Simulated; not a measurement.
Crystal: NbRu3.

```
CELL_PARAMETERS angstrom
3.88511 0.00000 0.00000
0.00000 3.88511 0.00000
0.00000 0.00000 3.88511
ATOMIC_POSITIONS crystal
Ru 0.50000 0.00000 0.50000
Ru 0.50000 0.50000 0.00000
Ru 0.00000 0.50000 0.50000
Nb 0.00000 0.00000 0.00000
```

The cell comes from a database or a generator and needn't be the stable form of this composition.

```yaml
Program: an electronic-structure code
Task: relaxation of cell and atoms
Functional: PBE
Dispersion: D3(BJ)
Potentials_or_basis: built-in PAW
Cutoff: "420 eV (not typed: the program's choice for these potentials)"
k_mesh: 7 × 7 × 7
Occupations: fermi-dirac, width 0.05 eV
Spin: no spin polarisation
```

At the start: volume 14.66 Å³/atom.

Where does the relaxation end?

It ends after 4 steps and the volume is 14.36 Å³/atom (-2.0 %); space group Pm-3m (No. 221, to 0.05 Å).

Step by step:
```tsv
step	energy change (eV)	largest force (eV/Å)	volume (Å³)
1	0.0000	0.0000	58.64
2	-0.0213	0.0000	57.52
3	-0.0214	0.0000	57.46
4	-0.0209	0.0000	57.46
```

Final structure:
```cif
data_structure
_symmetry_space_group_name_H-M 'P 1'
_symmetry_Int_Tables_number 1
_cell_length_a 3.8588
_cell_length_b 3.8588
_cell_length_c 3.8588
_cell_angle_alpha 90.000
_cell_angle_beta 90.000
_cell_angle_gamma 90.000
_cell_volume 57.46
loop_
_atom_site_label
_atom_site_type_symbol
_atom_site_fract_x
_atom_site_fract_y
_atom_site_fract_z
_atom_site_occupancy
Ru1 Ru 0.50000 0.00000 0.50000 1
Ru2 Ru 0.50000 0.50000 0.00000 1
Ru3 Ru 0.00000 0.50000 0.50000 1
Nb1 Nb 0.00000 0.00000 0.00000 1
```

Caveat: the plane-wave basis is chosen anew once the cell has moved, so the energies of steps on either side of that aren't comparable; pairwise dispersion overbinds metals, which lowers pressure and volume.

The PBE+D3(BJ) cell relaxation behind this (4 atoms in its input) took 7.4 s of wall time on 2 threads of Arm Neoverse V1, with a peak memory of 0.36 GiB. Command: `dft run input.yaml --threads 2 --pin off --max-ram 5632MiB --backend cpu --events-out ev --progress --plain --runs-dir out`. The host was shared, so the time is rough. The program was a development build.
